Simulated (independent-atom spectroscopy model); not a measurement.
Model calculation of the refractive index n = 1 − δ + i β from Henke atomic scattering factors, independent atoms; the tables cover 30 eV to 30 keV.

The intended calculation: Y₃Pd₄, density 7.961 g/cm³, photon energy 929.7 eV.

Question: The run returned δ = 1.352e-04 and β = 5.695e-05. What was wrong with the input?

Answer: The density was typed ten times too small, and δ and β scale with it. The sound input gives δ = 1.352e-03 and β = 5.695e-04. The typed input was:

```yaml
formula: Y3Pd4
density: 0.7961   # g/cm3
photon_energy: 929.7   # eV
```
